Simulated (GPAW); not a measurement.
# BeTe (F-43m) in GPAW: equation of state

Aim: energy against volume of BeTe in PBE, for its equilibrium volume and stiffness.

All numbers are computed with GPAW 26.7.0; they aren't measurements. Logs are shortened: lines on timing, memory, paths and dates and some standing lists are left out, and cuts for length are marked. The log counts tension as positive stress, the text compression.

## Step 1: The structure

The structure is cubic, space group F-43m (No. 216). The conventional cell has a = 5.540 Å, b = 5.540 Å, c = 5.540 Å, α = 90.00°, β = 90.00°, γ = 90.00°. Around Te (site symmetry -43m) lie 4 Be at 2.40 Å. Around Be (site symmetry -43m) lie 4 Te at 2.40 Å.

## Step 2: Equation of state, PBE

Contents of run.py:

```python
from ase import Atoms
from ase.eos import EquationOfState
from ase.io import Trajectory
from ase.units import GPa
from gpaw import GPAW, PW

atoms = Atoms(['Te', 'Be'],
              cell=[[0.0, 2.77, 2.77],
                    [2.77, 0.0, 2.77],
                    [2.77, 2.77, 0.0]],
              scaled_positions=[[0.75, 0.75, 0.75],
                                [0.0, 0.0, 0.0]],
              pbc=True)

traj = Trajectory('eos.traj', 'w')
volumes, energies = [], []
for x in [0.94, 0.96, 0.98, 1.0, 1.02, 1.04, 1.06]:
    a = atoms.copy()
    a.set_cell(atoms.cell * x**(1 / 3), scale_atoms=True)
    calc = GPAW(mode=PW(800),
                xc='PBE',
                kpts={'size': (8, 8, 8), 'gamma': True},
                occupations={'name': 'fermi-dirac', 'width': 0.05},
                nbands=11,
                convergence={'density': 1e-05, 'energy': 1e-05},
                maxiter=150,
                txt=f'eos-{x:.2f}.txt')
    a.calc = calc
    energies.append(a.get_potential_energy(force_consistent=True))
    volumes.append(a.get_volume())
    p = -a.get_stress()[:3].mean() / GPa
    calc.write(f'eos-{x:.2f}.gpw')
    traj.write(a)
    print(f'{x:.2f} {volumes[-1]:10.4f} A^3 {energies[-1]:14.6f} eV {p:9.3f} GPa', flush=True)

v0, e0, B = EquationOfState(volumes, energies, eos='birchmurnaghan').fit()
print(f'V0 = {v0:.4f} A^3, E0 = {e0:.6f} eV, B0 = {B / GPa:.2f} GPa')
```

Potentials or basis: GPAW PAW data sets (gpaw-data 1.2.1), pw.

Started as:

```sh
> OMP_NUM_THREADS=1 python run.py
```

The log of the run:

```text
__  _  _
 | _ |_)|_||  |
 |__||  | ||/\| - 26.7.0

Input parameters:
  mode=PW(ecut=800.0),
  convergence={'density': 1e-05, 'energy': 1e-05},
  kpts=MonkhorstPack(size=(8, 8, 8), gamma=True),
  maxiter=150,
  nbands=11,
  occupations=Occupations(name='fermi-dirac', width=0.05),
  xc=XC(name='PBE')

Diagonalizing LCAO Hamiltonian
Converting LCAO to pw mode

                    Te

       Be

Atoms  # Å, Bohr magnetons
|   | symbol |        x |        y |        z |    initial magnetic moments |
|---|--------|----------|----------|----------|-----------------------------|
| 0 |     Te | 4.070180 | 4.070180 | 4.070180 | ( 0.0000,  0.0000,  0.0000) |
| 1 |     Be | 0.000000 | 0.000000 | 0.000000 | ( 0.0000,  0.0000,  0.0000) |

Unit cell  # Å
| periodic |        x |        y |        z |  lengths |    angles |
|----------|----------|----------|----------|----------|-----------|
|      yes | 0.000000 | 2.713454 | 2.713454 | 3.837403 | 60.000000 |
|      yes | 2.713454 | 0.000000 | 2.713454 | 3.837403 | 60.000000 |
|      yes | 2.713454 | 2.713454 | 0.000000 | 3.837403 | 60.000000 |

Number of symmetries: 24
Symmetry operations  # r_c * U_cc + t_c -> r_c
|    | kind |            matrix            |
|----|------|------------------------------|
|  0 |  E   |  1, 0, 0,  0, 1, 0,  0, 0, 1 |
|  1 |  σ   |  1, 0, 0,  0, 0, 1,  0, 1, 0 |
|  2 |  σ   |  1, 0,-1,  0, 1,-1,  0, 0,-1 |
|  3 |  C3  |  1, 0,-1,  0, 0,-1,  0, 1,-1 |
|  4 |  C3  |  1,-1, 0,  0,-1, 1,  0,-1, 0 |
|  5 |  σ   |  1,-1, 0,  0,-1, 0,  0,-1, 1 |
|  6 |  σ   |  0, 1, 0,  1, 0, 0,  0, 0, 1 |
|  7 |  C3  |  0, 1, 0,  0, 0, 1,  1, 0, 0 |
|  8 |  C2  |  0, 1,-1,  1, 0,-1,  0, 0,-1 |
|  9 |  S4  |  0, 1,-1,  0, 0,-1,  1, 0,-1 |
| 10 |  C3  |  0, 0, 1,  1, 0, 0,  0, 1, 0 |
| 11 |  σ   |  0, 0, 1,  0, 1, 0,  1, 0, 0 |
| 12 |  S4  |  0, 0,-1,  1, 0,-1,  0, 1,-1 |
| 13 |  C3  |  0, 0,-1,  0, 1,-1,  1, 0,-1 |
| 14 |  S4  |  0,-1, 1,  1,-1, 0,  0,-1, 0 |
| 15 |  C2  |  0,-1, 1,  0,-1, 0,  1,-1, 0 |
| 16 |  C3  |  0,-1, 0,  1,-1, 0,  0,-1, 1 |
| 17 |  S4  |  0,-1, 0,  0,-1, 1,  1,-1, 0 |
| 18 |  S4  | -1, 1, 0, -1, 0, 1, -1, 0, 0 |
| 19 |  C3  | -1, 1, 0, -1, 0, 0, -1, 0, 1 |
| 20 |  C3  | -1, 0, 1, -1, 1, 0, -1, 0, 0 |
| 21 |  S4  | -1, 0, 1, -1, 0, 0, -1, 1, 0 |
| 22 |  σ   | -1, 0, 0, -1, 1, 0, -1, 0, 1 |
| 23 |  C2  | -1, 0, 0, -1, 0, 1, -1, 1, 0 |

BZ-sampling:
  Number of BZ points: 512
  Number of IBZ points: 29

  Monkhorst-Pack size: [8, 8, 8]
  Monkhorst-Pack shift: [0.0625, 0.0625, 0.0625]

K-points  # in reciprocal-cell coordinates
|     |                                coordinates |     weight |
|-----|--------------------------------------------|------------|
|   0 | (  0.00000000,   0.00000000,   0.00000000) | 0.00195312 |
|   1 | (  0.12500000,   0.12500000,   0.00000000) | 0.01171875 |
|   2 | (  0.12500000,   0.12500000,   0.12500000) | 0.01562500 |
|   3 | (  0.25000000,   0.12500000,   0.12500000) | 0.02343750 |
|   4 | (  0.25000000,   0.25000000,   0.00000000) | 0.01171875 |
|   5 | (  0.25000000,   0.25000000,   0.12500000) | 0.04687500 |
|   6 | (  0.25000000,   0.25000000,   0.25000000) | 0.01562500 |
|   7 | (  0.37500000,   0.25000000,  -0.37500000) | 0.04687500 |
|   8 | (  0.37500000,   0.25000000,   0.12500000) | 0.04687500 |
|   9 | (  0.37500000,   0.25000000,   0.25000000) | 0.04687500 |
| ... |                                            |            |
|  28 | (  0.50000000,   0.50000000,   0.50000000) | 0.00781250 |

Plane wave coefficients: 2085
Cutoff: 800.0 eV

Spin-components: 1 (collinear spins)
Bands:           11
Projectors:      8
Spin-degeneracy: 2
Datatype:        complex128

Parallelization:
  kpt:    1
  domain: 1
  band:   1

Density:
  Valence electrons: 8.0
  Components: 1
  Grid points: [27 27 27]
  Charge: 0.0  # |e|

Potential:
  Grid points: [27 27 27]

species:
  Te:
    name:    Tellurium
    Z:       52.0
    valence: 6
    core:    46
    charge:  0.0  # [|e|]
    compensation charges:
      type: gauss
      rc: 0.36  # [Å]
      lmax: 2
    cutoffs:
      filter: 2.09  # [Å]
      core: 3.17  # [Å]
    projectors
    | kind |    occ | energy [eV] | rcut [Å] |
    |------|--------|-------------|----------|
    |   5s |  2.000 |     -15.089 |    1.180 |
    |   5p |  4.000 |      -5.955 |    1.196 |
    |    s |        |      12.123 |    1.180 |
    |    p |        |      21.256 |    1.196 |
    |    d |        |       0.000 |    1.238 |

    Using partial waves for Te as LCAO basis

  Be:
    name:    Beryllium
    Z:       4.0
    valence: 2
    core:    2
    charge:  0.0  # [|e|]
    compensation charges:
      type: gauss
      rc: 0.25  # [Å]
      lmax: 2
    cutoffs:
      filter: 1.42  # [Å]
      core: 1.77  # [Å]
    projectors
    | kind |    occ | energy [eV] | rcut [Å] |
    |------|--------|-------------|----------|
    |   2s |  2.000 |      -5.610 |    0.794 |
    |   2p |  0.000 |      -2.018 |    0.794 |
    |    s |        |      21.602 |    0.794 |

    Using partial waves for Be as LCAO basis

Reference energy: -185188.868407  # eV

eigensolver:
  PPCG
  Converge bands: occupied
  niter=2

density mixing:
  MSR1-Mixer
  Pratt-step length: 0.05
  Maximum mixing coefficient: 0.75
  Old densities: 10
  SVD Regularization: 0.005
  Good broyden scale: 1.0
  Trust region scale: 1.0
  Backstep threshold: 4.0
  History deletion threshold: 6.0
  Fourier metric: weight=20.0, sigma=0.015

occupation numbers:
  Fermi-Dirac:
    width: 0.0500  # eV

poisson solver:
  ecut: 6400.0  # eV

xc functional:
  name: PBE with 2 nearest neighbor stencil

convergence criteria:
[... 6 lines left out ...]
|iter     | |      energy | eigst |  dens |
|---------|-|-------------|-------|-------|
|iter:   1| |   -7.701137 | -0.12 |       |
|iter:   2| |   -7.670849 | -2.19 | -0.87 |
|iter:   3| |   -7.498112 | -2.12 | -0.91 |
|iter:   4| |   -7.497813 | -3.10 | -1.53 |
|iter:   5| |   -7.498520 | -4.23 | -2.05 |
|iter:   6| |   -7.498568 | -5.49 | -2.66 |
|iter:   7| |   -7.498568c| -7.10 | -3.78 |
|iter:   8| |   -7.498568c| -7.99c| -4.17 |
|iter:   9| |   -7.498568c| -8.67c| -5.28c|

Converged in 9 steps
Energy contributions relative to reference atoms: (reference = -185188.868407)

Energy contributions:
  Kinetic:          24.071965
  Coulomb:         -21.026830
  Zero:              0.121283
  External:          0.000000
  Xc:              -10.664987
  Entropy:          -0.000000
  Spinorbit:         0.000000
  ----------------------------
  Free energy:      -7.498568
  Extrapolated:     -7.498568

dipole moment: (-0.212328, -0.212328, -0.212328)  # |e|*Ang

Fermi level: 7.153
Eigenvalues  # (at kpt = [0.000, 0.000, 0.000])
| band index |      eig [eV] | occ [0-2] |
|------------|---------------|-----------|
|          0 |        -6.766 |     2.000 |
|          1 |         6.309 |     2.000 |
|          2 |         6.309 |     2.000 |
|          3 |         6.309 |     2.000 |
|          4 |         9.827 |     0.000 |
|          5 |         9.827 |     0.000 |
|          6 |         9.827 |     0.000 |
|          7 |        10.992 |     0.000 |
|          8 |        14.800 |     0.000 |
|          9 |        17.090 |     0.000 |
|         10 |        17.704 |     0.000 |

Gap: 1.686 eV
Transition (v -> c):
  (s=0, k=0, n=3, [0.00, 0.00, 0.00]) -> (s=0, k=24, n=4, [0.50, 0.50, 0.00])
Direct/indirect transitions are different
Direct gap: 3.518 eV
Transition at: (s=0, k=0, n=3, [0.00, 0.00, 0.00])

Stress tensor  # eV/Ang^3
|         x |         y |         z |
|-----------|-----------|-----------|
| -0.059607 |  0.000000 |  0.000000 |
|  0.000000 | -0.059607 |  0.000000 |
|  0.000000 |  0.000000 | -0.059607 |

# Writing to eos-0.94.gpw (mode='')
```

Wall time 83 s (1 thread of Arm Neoverse V2, shared host); peak memory 0.21 GiB.

Results:

| Item | Value |
| --- | --- |
| Equilibrium volume | 22.75 Å³/atom (rough: see the caveat) |
| Bulk modulus | 57 GPa (rough) |

Energy against volume, from the lowest point:
| volume (Å³/atom) | energy (meV/atom) |
| --- | --- |
| 19.979 | 73.80 |
| 20.404 | 50.98 |
| 20.829 | 32.91 |
| 21.254 | 19.15 |
| 21.679 | 9.30 |
| 22.104 | 3.03 |
| 22.529 | 0.00 |

Caveat: the minimum lies near or beyond the end of the volumes run. The run has no spin-orbit coupling, so splittings on Te are missing.
